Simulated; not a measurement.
**Random displacements in SiO$_{2}$**

Theory: DFT PBEsol, scalar-relativistic, plane waves, PAW. The runs took a 420 eV cutoff, a Γ-centred 6×6×4 mesh and Gaussian smearing (0.05 eV). No spin polarisation. Energies are free energies at this smearing, counted from the undisturbed cell; pressure is positive in compression.

Zero of the scan (relaxed at this level; this form isn't the usual structure):

```xyz
9
Lattice="5.0802 0.0000 0.0000 -2.5401 4.3996 0.0000 0.0000 0.0000 5.5584" Properties=species:S:1:pos:R:3 pbc="T T T"
Si   -1.2701    2.1998    1.8528
Si    1.2701    2.1998    3.7056
Si    2.5401    0.0000    0.0000
O     0.9570    3.4856    4.6320
O     2.5401    2.5716    2.7792
O     3.4971    0.9140    0.9264
O     1.5831    0.9140    4.6320
O     0.0000    1.8280    2.7792
O    -0.9570    3.4856    0.9264
```

After a displacement of all atoms with no net shift and a strain of the cell, the run gives ΔE = 295.2 meV/atom; stress (xx, yy, zz, yz, xz, xy; compression positive) (2.71, 13.99, 7.23, -17.42, 12.21, 1.71) GPa; gap on the mesh 4.86 eV.

| atom | Fx (eV/Å) | Fy | Fz |
| --- | --- | --- | --- |
| Si1 | -2.155 | -1.169 | 5.481 |
| Si2 | 3.468 | 12.740 | -2.418 |
| Si3 | 1.184 | -0.961 | -2.258 |
| O4 | -1.501 | 0.767 | 1.631 |
| O5 | 2.557 | 0.036 | -2.210 |
| O6 | -0.402 | -1.563 | -1.431 |
| O7 | 3.967 | -11.157 | 9.031 |
| O8 | -7.943 | -1.350 | -5.890 |
| O9 | 0.825 | 2.657 | -1.936 |

Q: Which displacements (Å, in the unstrained cell) and strain were applied?

A:
| atom | ux | uy | uz |
| --- | --- | --- | --- |
| Si1 | 0.01 | 0.00 | -0.06 |
| Si2 | -0.07 | -0.12 | 0.02 |
| Si3 | 0.03 | 0.02 | 0.02 |
| O4 | 0.04 | 0.00 | -0.04 |
| O5 | -0.05 | -0.10 | 0.03 |
| O6 | -0.02 | 0.05 | 0.03 |
| O7 | 0.00 | 0.05 | -0.08 |
| O8 | 0.05 | 0.10 | 0.07 |
| O9 | 0.00 | 0.00 | 0.02 |
Strain (Voigt, engineering shear): (0.0015, 0.0053, 0.0003, 0.0673, -0.0156, -0.0010).

Cost: 1 run of about 0.34 core-minutes, on Intel Xeon (Ice Lake) (shared hosts).